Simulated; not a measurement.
NbRu, 2 atoms in the cell. The structure is monoclinic, space group C2/m (No. 12). Conventional cell: a = 4.658 Å, b = 3.274 Å, c = 4.237 Å, α = 90.00°, β = 90.20°, γ = 90.00°. Around Ru (site symmetry 2/m) lie 4 Nb at 2.68 Å and 4 Ru at 2.85 Å. Nb (site symmetry 2/m) is surrounded by 4 Ru at 2.68 Å and 4 Nb at 2.85 Å. The cell comes from a database or a generator and needn't be the stable form of this composition.

| Quantity | Value |
| --- | --- |
| Program | unnamed code |
| Task | band structure |
| Functional | PBEsol |
| Potentials or basis | all-electron LAPW, scalar-relativistic |
| Cutoff | 263 eV (chosen from the basis error) |
| Basis error allowed | 0.001 eV/atom |
| k mesh | 10 × 10 × 6 |
| Occupations | fermi-dirac, width 0.05 eV |
| Spin | no spin polarisation |

Potentials or basis: all-electron LAPW, scalar-relativistic.

Launch:

```bash
$ dft run input.yaml --threads 1 --pin off --max-ram 3072MiB --backend cpu --events-out ev --progress --plain --runs-dir out
```

Hardware: 1 thread of Arm Neoverse V1, on a shared host.

Problem. How long does it take, and how much memory?

Solution. It took 67 s on 1 thread of Arm Neoverse V1, with other jobs on the host, peak memory 0.7 GiB. Counts: scf iterations 11, plane waves 313, k points 172, bands 33.
